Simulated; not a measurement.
**Equilibrium volume of YP by functional**

```cif
data_structure
_symmetry_space_group_name_H-M 'Fm-3m'
_symmetry_Int_Tables_number 225
_cell_length_a 5.6620
_cell_length_b 5.6620
_cell_length_c 5.6620
_cell_angle_alpha 90.000
_cell_angle_beta 90.000
_cell_angle_gamma 90.000
_cell_volume 181.51
loop_
_atom_site_label
_atom_site_type_symbol
_atom_site_symmetry_multiplicity
_atom_site_Wyckoff_symbol
_atom_site_fract_x
_atom_site_fract_y
_atom_site_fract_z
_atom_site_occupancy
Y1 Y 4 b 0.50000 0.00000 0.00000 1
P1 P 4 a 0.00000 0.00000 0.00000 1
```

The runs use the primitive cell with vectors (0.000, 2.831, 2.831), (2.831, 0.000, 2.831), (2.831, 2.831, 0.000) Å, to which the k mesh refers.

The cell is COD entry 1537922, as deposited and not checked against the literature; nothing was relaxed.

All-electron LAPW, scalar-relativistic.

Numerical set-up: a Γ-centred 10×10×10 k mesh, Fermi–Dirac smearing of 0.05 eV, basis error target 1 meV/atom, no spin polarisation.

With PBE, a Birch–Murnaghan fit over five volumes gives V0 = 22.79 Å³/atom, B0 = 85.6 GPa and B0′ = 3.76. At the listed cell (22.69 Å³/atom) the functionals give these pressures:

| functional | P (GPa) |
| --- | --- |
| PBE | 0.38 |
| LDA | -4.76 |
| PBEsol | -2.67 |
| r²SCAN | 0.97 |

Task: Taking the stiffness at this cell, B = B0 + B0′P = 87.1 GPa, to hold for all functionals, estimate each one's zero-pressure volume for this shape.

Result: Murnaghan's form from the cell, V0 = V (1 − B0′P/B)^(−1/B0′), gives LDA 21.59, PBEsol 22.04, r²SCAN 22.95 Å³/atom, against 22.79 for PBE; in length, LDA -1.8 %, PBEsol -1.1 %, r²SCAN +0.2 % from PBE. Each functional's own stiffness differs, by 20 to 30 % at times, and the shifts of volume are uncertain by as much.

Task: A second LDA run at V/V(cell) = 0.96 gives -1.33 GPa. Use both LDA points to improve its estimate.

Result: The mean modulus over that step is −ΔP/Δln V = 84 GPa. A Murnaghan curve with the same B0′ through both points has B0 = 95 GPa and V0 = 21.47 Å³/atom, which replaces the first estimate of 21.59.

Task: A second PBEsol run at V/V(cell) = 1.04 gives -5.61 GPa. Use both PBEsol points to improve its estimate.

Result: The mean modulus over that step is −ΔP/Δln V = 75 GPa. A Murnaghan curve with the same B0′ through both points has B0 = 90 GPa and V0 = 21.99 Å³/atom, which replaces the first estimate of 22.04.

Task: A second r²SCAN run at V/V(cell) = 0.96 gives 5.10 GPa. Use both r²SCAN points to improve its estimate.

Result: The mean modulus over that step is −ΔP/Δln V = 101 GPa. A Murnaghan curve with the same B0′ through both points has B0 = 90 GPa and V0 = 22.93 Å³/atom, which confirms the first estimate of 22.95.

Time and hardware: 11 timed runs behind this (inputs of 2 atoms) took 6.8 to 12 s of wall time each (median 7.5 s), on one thread of Arm Neoverse V1 (where recorded). Launch command: `dft run input.yaml --threads 1 --pin off --max-ram 2048MiB --backend cpu --events-out ev --progress --plain --runs-dir out`. Some hosts were shared with other jobs. The program was a development build.
